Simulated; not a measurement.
Input file:

```yaml
crystal:
  lattice:
    - [-2.9262458306, 2.9262458306, 4.578341432]
    - [2.9262458306, -2.9262458306, 4.578341432]
    - [2.9262458306, 2.9262458306, -4.578341432]
  atoms:
    - { symbol: In, position: [0.0, 0.0, 0.0] }
    - { symbol: P, position: [0.25, 0.75, 0.5] }
    - { symbol: S, position: [0.3585316369, 0.4351954113, 0.5305902313] }
    - { symbol: S, position: [0.5648045887, 0.09539482, 0.9233362256] }
    - { symbol: S, position: [0.90460518, 0.8279414056, 0.4694097687] }
    - { symbol: S, position: [0.1720585944, 0.6414683631, 0.0766637744] }
basis:
  ecutwfc: 420
kpoints:
  mp_grid: { grid: [8, 8, 8] }
  band_path:
    path:
      - [[0.0, 0.0, 0.0], [0.0, 0.0, 0.5], [0.25, 0.25, 0.25], [0.0, 0.5, 0.0], [0.0, 0.0, 0.0], [0.5, 0.5, -0.5], [0.3521281, 0.6478719, -0.3521281]]
      - [[-0.3521281, 0.3521281, 0.3521281], [0.0, 0.0, 0.0]]
      - [[0.0, 0.0, 0.5], [-0.20425621, 0.20425621, 0.5]]
      - [[0.5, 0.5, -0.20425621], [0.5, 0.5, -0.5]]
    npoints: 14
hamiltonian:
  xc: pbe
scf:
  occupations: { method: gaussian, width: 0.02 }
  n_extra_bands: 15
output:
  forces: true
  stress: true
  eigenvalues: true
  populations: true
  dos: { projected: true, de: 0.02, nscf_kmesh: { grid: [12, 12, 12] } }
  bader: true
  write_density: true
  write_potential: true
  elf: true
  volumetric_format: npy
```

Run as
```bash
dft run input.yaml --threads 1 --pin off --max-ram 2560MiB --backend cpu --events-out ev --progress --plain --runs-dir out
```

Method: DFT PBE, scalar-relativistic, plane waves, PAW.

From the run's log, abridged (final results; tables in files aren't shown):

```
SCF 1 converged in 7 iterations: F = -9964.010566 eV  dr2 = 9.53e-9
SCF converged after 7 iterations
Free energy (F): -9964.010566 eV
Harris-Foulkes:  -9964.010566 eV  (|F-HF|=2.96e-9)
Internal energy: -9964.010566 eV  (E = F + TS)
E sigma→0 (E₀):  -9964.010566 eV
Fermi energy:    4.676291 eV
--- Per-component energies (eV) ---
  E_band       = -162.886409
  E_kinetic    = 740.262617
  E_local      = -2391.042361  (includes V_loc(G=0)·N_el)
  E_nonlocal   = 515.294779
  E_hartree    = 906.635044
  E_xc         = -663.400931
  E_vxc        = -507.259205  (∫ρ·V_xc dr)
  E_paw        = -7127.087380  (= ΣΔE_a)
  E_vpaw       = -333.413036  (= ΣTr[D̂ρ^β])
  E_aug_tail   = 0.000037  (compensation charges beyond the density's cutoff)
  E_ewald      = -1944.672369
  E_smearing   =  0.000000  (= −TS)
--- Forces (eV/Å), atoms counted from 1 ---
  atom   1  In     0.00000000     0.00000000     0.00000000
  atom   2  P      0.00000000     0.00000000     0.00000000
  atom   3  S      0.00044477    -0.00000188     0.00026970
  atom   4  S     -0.00000188    -0.00044477    -0.00026970
  atom   5  S     -0.00044477     0.00000188     0.00026970
  atom   6  S      0.00000188     0.00044477    -0.00026970
--- Stress (GPa, compression-positive) ---
        0.029770       0.000001       0.000000
       -0.000001       0.029770       0.000000
        0.000000       0.000000       0.007250
  P = ⅓ Tr σ = 0.0223 GPa (0.223 kbar)
--- Band table (eV; the first three rows and the last of 78) ---
  k-point 0: bands = ["-11.5700", "-10.5743", "-10.5018", "-10.5018", "-10.2914", "-10.2862", "-8.3641", "-8.3641", "-7.9388", "-5.0347", "-1.4618", "-1.4618", "-0.8087", "-0.2773", "0.6621", "1.8387", "2.2374", "2.2374", "2.8866", "2.8866", "3.0914", "5.8408", "6.8316", "7.1969", "8.3279", "8.3279", "9.1783", "10.2397", "10.4708", "10.4708", "11.4154", "12.3712", "12.6787", "13.0723", "13.3462", "13.3462"]
  k-point 1: bands = ["-11.5576", "-10.5777", "-10.4991", "-10.4747", "-10.2911", "-10.2857", "-8.4335", "-8.3801", "-7.9714", "-4.9225", "-1.6732", "-1.4023", "-0.8239", "-0.0157", "0.7096", "1.8781", "2.2084", "2.2308", "2.7233", "2.8462", "2.9864", "6.1123", "6.9123", "7.2526", "8.2542", "8.3533", "9.1889", "9.9516", "10.3703", "10.8921", "11.4957", "12.1236", "12.4277", "12.7343", "13.3069", "13.6264"]
  k-point 2: bands = ["-11.5291", "-10.5864", "-10.4922", "-10.4008", "-10.2894", "-10.2844", "-8.5954", "-8.4112", "-8.0635", "-4.6390", "-2.0444", "-1.2263", "-0.8810", "0.3889", "0.8610", "1.7185", "1.9858", "2.2791", "2.7462", "2.7895", "2.9810", "6.3750", "6.8299", "7.5185", "8.1825", "8.3858", "8.9055", "9.7894", "10.4525", "11.1711", "11.6107", "11.8350", "12.1006", "12.4074", "13.4065", "13.5449"]
  k-point 77: bands = ["-11.5096", "-10.4805", "-10.4805", "-10.3519", "-10.3137", "-10.2325", "-8.7325", "-8.4638", "-8.4638", "-3.9974", "-1.8790", "-0.9215", "-0.9215", "-0.3235", "1.5034", "1.6397", "1.7935", "1.7935", "2.7374", "3.1406", "3.1406", "6.1417", "6.3029", "7.2375", "7.2375", "8.4707", "8.8130", "10.5400", "10.5400", "10.7086", "10.8859", "12.5934", "12.5934", "12.9128", "13.1775", "13.7600"]
--- Löwdin populations: 6 sites ---
  site symbol q [e]
     0     In     12.4886
     1      P      4.0861
     2      S      6.2410
     3      S      6.2410
     4      S      6.2410
     5      S      6.2410
  spilling = 0.010988 (of n_electrons = 42.000000)
--- Bader charges: 6 sites ---
  site symbol charge [e]  shift [e]
     0     In      1.2403     0.0028
     1      P      1.3001     0.0160
     2      S     -0.6351     0.0047
     3      S     -0.6351     0.0047
     4      S     -0.6351     0.0047
     5      S     -0.6351     0.0047
  estimated error of the sums over rays = 2.5e-4 e
```

Self-consistency was reached.

It took 2.9 min on 1 thread of Intel(R) Xeon(R) Platinum 8488C (Sapphire Rapids), on a shared host, peak memory 1.1 GiB.